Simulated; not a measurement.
Here are 2 structures of LaCoO₃, each relaxed with r2SCAN. Calculated for a static, non-magnetic cell.

- database R-3c (10 atoms): space group R-3c (No. 167), trigonal; a = 5.423 Å, c = 12.972 Å in the conventional setting, 11.01 Å³ an atom. Around La lie 9 O at 2.41–2.69 Å; around Co lie 6 O at 1.93 Å; around O lie 2 Co at 1.93 Å and 3 La at 2.41–2.69 Å.
- database Pm-3m (5 atoms): the symmetry is Pm-3m (No. 221, cubic); conventional cell a = 3.790 Å, 10.88 Å³ an atom. La has 12 O at 2.68 Å; Co has 6 O at 1.89 Å; O has 2 Co at 1.89 Å and 4 La at 2.68 Å.

Task: Which is lowest in energy with r2SCAN, and by how much?

Result: Among these cells the lowest with r2SCAN is database R-3c (10 atoms), 34 meV an atom below the next, database Pm-3m (5 atoms). Other structures, not computed here, could lie lower.

Task: Does the order change among the functionals that relaxed these cells?

Result: Not for the lowest cell. PBE agrees on the lowest cell. PBE: database R-3c (10 atoms) 0, database Pm-3m (5 atoms) 51 meV an atom.

Task: What gaps does r2SCAN give on these cells?

Result: database R-3c (10 atoms): 0.49 i (Γ → F); database Pm-3m (5 atoms): 0.13 i (R → Γ) (eV; d direct, i indirect).

Task: What gaps does PBE give on these cells?

Result: database R-3c (10 atoms): none (overlap 0.13); database Pm-3m (5 atoms): none (overlap 0.72) (eV; d direct, i indirect).

Spin-orbit coupling is left out.

Overlapping bands make a metal at that level, for which these meshes are coarse; small forces, stresses and energy differences are uncertain.

Time and hardware: 11 timed runs behind this (inputs of 5 to 20 atoms) took 0.72 to 86 s of wall time each (median 18 s), on 2 to 4 threads of various AMD EPYC and Intel Xeon processors, plus one NVIDIA H100 GPU for 3 of the runs. The hosts were shared, so the times are rough. The program was a development build.
